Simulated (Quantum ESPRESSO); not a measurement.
## MnSe in Quantum ESPRESSO: convergence with k mesh

Input of the first run (k mesh 1 × 1 × 1); the others differ in this setting and in those tied to it:

Contents of pw.in:

```
&CONTROL
  calculation = 'scf'
  prefix = 'pwscf'
  outdir = './tmp'
  pseudo_dir = './pseudo'
  tprnfor = .true.
  tstress = .true.
  disk_io = 'nowf'
/
&SYSTEM
  ibrav = 0
  nat = 2
  ntyp = 2
  ecutwfc = 96
  nbnd = 26
  occupations = 'smearing'
  smearing = 'gaussian'
  degauss = 0.00734986
  nspin = 2
  starting_magnetization(1) = 0
  starting_magnetization(2) = 0.2667
/
&ELECTRONS
  conv_thr = 4d-10
  electron_maxstep = 120
  mixing_beta = 0.3
/
ATOMIC_SPECIES
Se    78.9710 Se.upf
Mn    54.9380 Mn.upf
CELL_PARAMETERS angstrom
   0.0000000000    2.7342916492    2.7342916492
   2.7342916492    0.0000000000    2.7342916492
   2.7342916492    2.7342916492    0.0000000000
ATOMIC_POSITIONS crystal
Se     0.5000000000    0.5000000000    0.5000000000
Mn     0.0000000000    0.0000000000    0.0000000000
K_POINTS automatic
1 1 1 0 0 0
```

Potentials or basis: PseudoDojo 0.5 SR PBE standard.

The run is started by

```console
$ OMP_NUM_THREADS=1 pw.x -in pw.in > pw.out
```

The cell is a database's computed one.

Hardware: 1 thread of Arm Neoverse V1, with other jobs on the host.

| k mesh | energy less the tightest run, at zero smearing (meV/atom) | pressure (GPa) | absolute moment (μB) | SCF cycles | CPU time (s) | peak memory (GiB) |
| --- | --- | --- | --- | --- | --- | --- |
| 1 × 1 × 1 | 5595.16 | 36.06 | 5.00 | 21 | 9 | 0.08 |
| 2 × 2 × 2 | 529.66 | -13.25 | 3.63 | 14 | 17 | 0.09 |
| 4 × 4 × 4 | 16.74 | -2.10 | 4.72 | 13 | 39 | 0.11 |
| 5 × 5 × 5 | 6.42 | -2.39 | 4.69 | 19 | 68 | 0.12 |
| 6 × 6 × 6 | 0.75 | -2.18 | 4.72 | 12 | 73 | 0.14 |
| 7 × 7 × 7 | -3.12 | -1.87 | 4.76 | 12 | 91 | 0.15 |
| 8 × 8 × 8 | -1.22 | -1.87 | 4.76 | 12 | 130 | 0.18 |
| 10 × 10 × 10 | -0.77 | -1.52 | 4.80 | 12 | 210 | 0.24 |
| 11 × 11 × 11 | 0.00 | -1.41 | 4.81 | 12 | 250 | 0.27 |

Against the tightest run, the energy stays within 1 meV/atom from 10 × 10 × 10 on; the absolute moment stays within 0.02 μB from 10 × 10 × 10 on. Not settled before the last step: the pressure (to 0.1 GPa). Meshes of other sizes hit other points, so gaps and Fermi surfaces needn't settle smoothly. The tightest run that finished is the yardstick and may itself not be fully converged.

Caveat, for the tightest run too: a cell with one magnetic atom can't hold antiferromagnetic order, which such compounds often take; semilocal functionals often make such compounds metallic where correlation or magnetic order opens a gap, which also shifts bond lengths.

Quantum ESPRESSO was version 7.5.
